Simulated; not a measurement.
Runs of the program on LaSb. The structure is cubic, space group Fm-3m (No. 225). The conventional cell has a = 6.490 Å, b = 6.490 Å, c = 6.490 Å, α = 90.00°, β = 90.00°, γ = 90.00°. La (site symmetry m-3m) has 6 Sb at 3.25 Å as nearest neighbours. Sb (site symmetry m-3m) has 6 La at 3.25 Å as nearest neighbours.

```csv
task,level,potentials or basis,spin,cell,k mesh,cutoff (eV),smearing,basis error allowed,gap on the mesh (eV),pressure (GPa),relaxed volume (Å³/atom)
relaxation of cell and atoms,PBEsol,"all-electron LAPW, scalar-relativistic",off,relaxed,7 × 7 × 7,-,fermi-dirac 0.05 eV,0.001 eV/atom,-,0.0,33.62
single point,PBEsol,"all-electron LAPW, scalar-relativistic",off,as given,7 × 7 × 7,163,gaussian 0.05 eV,0.001 eV/atom,none,-0.9,-
relaxation of cell and atoms,PBE,"all-electron LAPW, relativistic spinors","SOC, no magnetisation",relaxed,5 × 5 × 5,-,fermi-dirac 0.05 eV,0.001 eV/atom,-,0.0,(b)
single point,PBE,"all-electron LAPW, scalar-relativistic",off,as given,5 × 5 × 5,142,fermi-dirac 0.04 eV,0.003 eV/atom,none,1.6,-
single point,PBE,"all-electron LAPW, scalar-relativistic",off,as given,7 × 7 × 7,163,gaussian 0.011 eV,0.001 eV/atom,none,(a),-
```

**Question.** Fill in the values left out.

**Answer.** (a) 1.5; (b) 35.10.

Caveats: the k mesh is thin for a metal, which can move the energy by tens of meV per atom (some runs).

A k mesh can miss the band edges, and rows without SOC leave out spin-orbit coupling on La, Sb.

A gap of «none» marks a metal or a gap under the smearing width.

Wall time of the runs with 2 atoms in the input: PBE single point (2 runs), 2.2 to 3.5 s each; PBEsol single point, 3.4 s; PBEsol cell relaxation, 9.9 s; PBE cell relaxation with spin-orbit coupling, 44 s. They ran on 2 threads of Arm Neoverse V1. This isn't a like-for-like benchmark. The hosts were shared, so the times are rough. The program was a development build.
